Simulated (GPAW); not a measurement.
The system is NbAgO3.

```
Ag Nb O
1.0
     4.02399    0.00000    0.00000
     0.00000    4.02399    0.00000
     0.00000    0.00000    4.02399
Ag Nb O
1 1 3
Direct
  0.50000 0.50000 0.50000
  0.00000 0.00000 0.00000
  0.00000 0.00000 0.50000
  0.00000 0.50000 0.00000
  0.50000 0.00000 0.00000
```

The cell comes from a database or a generator and needn't be the stable form of this composition.

Base run:

| Property | Result |
| --- | --- |
| Program | GPAW 26.7.0 |
| Functional | PBEsol |
| Potentials or basis | PAW data sets generated in the run's folder for this functional |
| Cutoff | 800 eV |
| Basis | pw |
| k mesh | 7 × 7 × 7 |
| Occupations | fermi-dirac, width 0.05 eV |
| Spin | no spin polarisation |
| Hubbard terms | Ag d U = 2 eV |

Its results: band gap on the k mesh 1.46 eV, indirect (least direct gap 1.81 eV); pressure -11.3 GPa.

Q: The run is repeated on the same cell with these changes: hubbard terms from Ag d U = 2 eV to Ag d U = 6 eV. What comes out?

A: Band gap on the k mesh 1.54 eV, indirect (least direct gap 2.12 eV); pressure -11.3 GPa.

Caveats: the mesh misses the band edges, which the band path finds closer together.

Of two timed runs behind this (PBEsol+U band structure; inputs of 5 atoms), the shorter took 2.6 min of wall time and the longer 2.7 min, on one thread of Arm Neoverse V2. The hosts were shared with other jobs.
